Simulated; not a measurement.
Stationary points along a deformation path in Li2Se

Computed with DFT r2SCAN, scalar-relativistic, plane waves, PAW. The runs took a 500 eV cutoff, a Γ-centred 8×8×8 mesh and Gaussian smearing (0.05 eV). No spin polarisation. Energies are free energies at this smearing, counted from the undisturbed cell; pressure is positive in compression.

The starting cell (as given, not relaxed at this level; it stands at -0.3 GPa):

```yaml
crystal:
  lattice:
    - [0.00000, 3.00250, 3.00250]
    - [3.00250, 0.00000, 3.00250]
    - [3.00250, 3.00250, 0.00000]
  atoms:
    - { symbol: Li, position: [0.25000, 0.25000, 0.25000] }
    - { symbol: Li, position: [0.75000, 0.75000, 0.75000] }
    - { symbol: Se, position: [0.00000, 0.00000, 0.00000] }
```

At fixed volume and fractional coordinates, lengths along (0.000, 0.000, 1.000) are scaled against those across it; ρ is that ratio over its starting value. V = 18.045 Å³/atom. Δσ is the stress along the axis less the mean stress across it (compression positive).

```csv
ρ,ΔE (meV/atom),Δσ (GPa),space group
0.650,347.1,22.50,I4/mmm
0.707,221.8,17.33,I4/mmm
0.780,113.8,12.09,I4/mmm
0.850,49.3,7.93,I4/mmm
0.920,13.3,4.18,I4/mmm
0.960,3.2,2.09,I4/mmm
1.000,0.0,0.00,Fm-3m
1.050,4.8,-2.66,I4/mmm
1.100,18.8,-5.39,I4/mmm
1.200,72.3,-11.15,I4/mmm
1.300,157.5,-17.35,I4/mmm
1.414,290.2,-24.91,I4/mmm
1.500,413.7,-30.88,I4/mmm
```

Q: How does the stress give the slope of the energy, and where is the energy stationary?

A: Along the path d ln(length) is 2/3 d ln ρ on the axis and −1/3 d ln ρ across it, so dE/d ln ρ = −(2/3) V Δσ: the energy falls with ρ where Δσ is positive. Δσ vanishes or changes sign at ρ = 1.000 (Fm-3m), a minimum at 0.0 meV/atom. Pairs of stationary points between two samples would go unseen, and could change a minimum read from distant neighbours into a maximum. At ρ = 1.000 the cell is cubic, where symmetry alone makes the stress isotropic and the slope zero.

Q: Which shear constant sets the curvature at ρ = 1?

A: For a cubic crystal E/V = (2/3) C (ln ρ)² with C = C′ = (C11 − C12)/2, so Δσ = −2C ln ρ. The parabola of Δσ against ln ρ through ρ = 0.960, 1 and 1.050 gives C ≈ 26 GPa with the ions clamped, rough because the steps are large.

Q: Integrate that slope from ρ = 1 to 1.200 by the trapezoid rule.

A: With V/N in Å³ and 1 eV/Å³ = 160.2 GPa the slopes at ρ = 1.000, 1.050, 1.100, 1.200 are 0, 199, 405, 837 meV/atom per unit of ln ρ. The steps add 4.9 + 14.0 + 54.0 = 72.9 meV/atom, against 72.3 from the energies; the trapezoid rule misses the curvature of the slope within each step.

Time and hardware: 13 of the runs behind this (r2SCAN single point; inputs of 3 atoms) took 5.8 to 13 s of wall time each (median 9.3 s), on one thread of Arm Neoverse V1. Launch command: `dft run input.yaml --threads 1 --pin off --max-ram 2560MiB --backend cpu --events-out ev --progress --plain --runs-dir out`. The hosts were shared, and the program was a development build.
